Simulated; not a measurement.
Write the native input for the program that does the following.

```
Task                : single point
Functional          : PBEsol
Potentials or basis : built-in PAW
Cutoff              : 420 eV (not typed: the program's choice for these potentials)
k mesh              : 7 × 7 × 7
Occupations         : fermi-dirac, width 0.05 eV
Spin                : no spin polarisation
```

Crystal: Sn2Pt.

```
CELL_PARAMETERS angstrom
0.00000 3.21250 3.21250
3.21250 0.00000 3.21250
3.21250 3.21250 0.00000
ATOMIC_POSITIONS crystal
Pt 0.00000 0.00000 0.00000
Sn 0.75000 0.75000 0.75000
Sn 0.25000 0.25000 0.25000
```

The input as run:

input.yaml

```yaml
crystal:
  lattice:
    - [0.0, 3.2125, 3.2125]
    - [3.2125, 0.0, 3.2125]
    - [3.2125, 3.2125, 0.0]
  atoms:
    - { symbol: Pt, position: [0.0, 0.0, 0.0] }
    - { symbol: Sn, position: [0.75, 0.75, 0.75] }
    - { symbol: Sn, position: [0.25, 0.25, 0.25] }
hamiltonian:
  xc: pbesol
  pseudopotentials: { kind: paw }
kpoints:
  mp_grid: { grid: [7, 7, 7] }
scf:
  occupations: { method: fermi_dirac, width: 0.05 }
output:
  forces: true
  stress: true
  eigenvalues: true
```

Potentials or basis: built-in PAW.

Run with:

```console
$ dft run input.yaml --threads 2 --pin off --max-ram 5632MiB --backend cpu --events-out ev --progress --plain --runs-dir out
```

Results of the run:

The pressure is 1.7 GPa. The band gap on the k mesh is none (metal or under the smearing width).

Caveat: the PAW data sets come from PBE, with cores solved anew for the run's functional, which leaves a small shift of forces and pressure.

It took 0.68 s on 2 threads of Intel(R) Xeon(R) 6975P-C (Granite Rapids) (shared host), peak memory 0.38 GiB.
